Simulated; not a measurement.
LiBeSb (started from an entry of an open crystallographic database) was relaxed with 4 functionals in a plane-wave code, cell and atoms free, the symmetry of the start kept (meshes: PBE 6×6×4, r2SCAN 6×6×4, PBEsol 6×6×4, LDA 6×6×4). The values are computed, spin-unpolarised, and not measurements.

The PBEsol result:
```
CELL_PARAMETERS angstrom
4.13217 0.00000 0.00000
-2.06609 3.57857 0.00000
0.00000 0.00000 6.68620
ATOMIC_POSITIONS crystal
Li 0.00000 0.00000 0.15439
Li 0.00000 0.00000 0.65439
Be 0.33333 0.66667 0.00586
Be 0.66667 0.33333 0.50586
Sb 0.33333 0.66667 0.38976
Sb 0.66667 0.33333 0.88976
```

The symmetry is P6_3mc (No. 186, hexagonal); a = 4.132 Å, c = 6.686 Å in the conventional setting, 16.48 Å³ an atom. Li has 3 Be at 2.58 Å and 6 Sb at 2.86–2.97 Å; Be has 4 Sb at 2.51–2.57 Å and 3 Li at 2.58 Å; Sb has 4 Be at 2.51–2.57 Å and 6 Li at 2.86–2.97 Å.

(1) What lattice does PBE give?

(2) What lattice does r2SCAN give?

(3) Held at the r2SCAN cell, what mean stress do LDA and PBE find, and does its sign point to their own minimum?

Answers

(1) a = 4.166 Å, c = 6.765 Å; the volume differs by +2.8 % from PBEsol's. Li is surrounded by 3 Be at 2.60 Å and 6 Sb at 2.89–2.99 Å; Be is surrounded by 4 Sb at 2.53–2.59 Å and 3 Li at 2.60 Å; Sb is surrounded by 4 Be at 2.53–2.59 Å and 6 Li at 2.89–2.99 Å.

(2) a = 4.163 Å, c = 6.769 Å; the volume differs by +2.7 % from PBEsol's. Li has 3 Be at 2.60 Å and 6 Sb at 2.88–3.00 Å; Be has 4 Sb at 2.53–2.60 Å and 3 Li at 2.60 Å; Sb has 4 Be at 2.53–2.60 Å and 6 Li at 2.88–3.00 Å.

(3) Yes. LDA -3.40 GPa, and its relaxed volume is -5.9 % from r2SCAN's; PBE +0.09 GPa, and its relaxed volume is +0.1 % from r2SCAN's. Compression counts positive, so a positive stress asks for a larger cell.

Wall-clock times with 6 atoms in the input: LDA single point, 7.6 s; PBE band structure, 11 s; PBE relaxation, 12 s; LDA relaxation, 12 s; PBEsol relaxation, 13 s; r2SCAN relaxation, 23 s. They ran on 2 threads of AMD EPYC 7R13 (Zen 3). Launch command: `dft run input.yaml --threads 2 --pin off --max-ram 29491MiB --backend cpu --events-out ev --progress --plain --runs-dir out`. This isn't a like-for-like benchmark. The hosts were shared with other jobs. The program was a development build.
